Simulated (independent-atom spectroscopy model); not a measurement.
**X-ray fluorescence of Li₂ZnGeO₄**

Material: Li₂ZnGeO₄, density 3.948 g/cm³ (from a DFT-relaxed cell). Calculated with the Sherman equation for a thick sample under monochromatic light: primary fluorescence only, ideal detector. Only a fixed set of main lines is modelled (Kα, Kβ; from Sc Lℓ, Lη, Lα, Lβ1-4,6,15, Lγ1-3; from Gd Mα and Mβ, which are rough), and Siegbahn partners within 80 eV are merged at their weighted mean. Lines under 1 keV or 0.3 % are left out.

Conditions: 15 keV photons, incidence 60°, take-off 40° from the surface.

| energy (keV) | assignment | relative intensity | depth (μm) |
| --- | --- | --- | --- |
| 8.631 | Zn Kα1,2 | 100.0 | 21 |
| 9.572 | Zn Kβ1,3 | 15.5 | 24 |
| 9.876 | Ge Kα1,2 | 83.0 | 13 |
| 10.980 | Ge Kβ1,3 | 14.2 | 15 |
| 11.101 | Ge Kβ2 | 0.31 | 15 |

The depth is the 1/e sampling depth of each line in this geometry.

No peak is listed for Li, O: its lines are not excited, lie outside the range or fall under the cut.
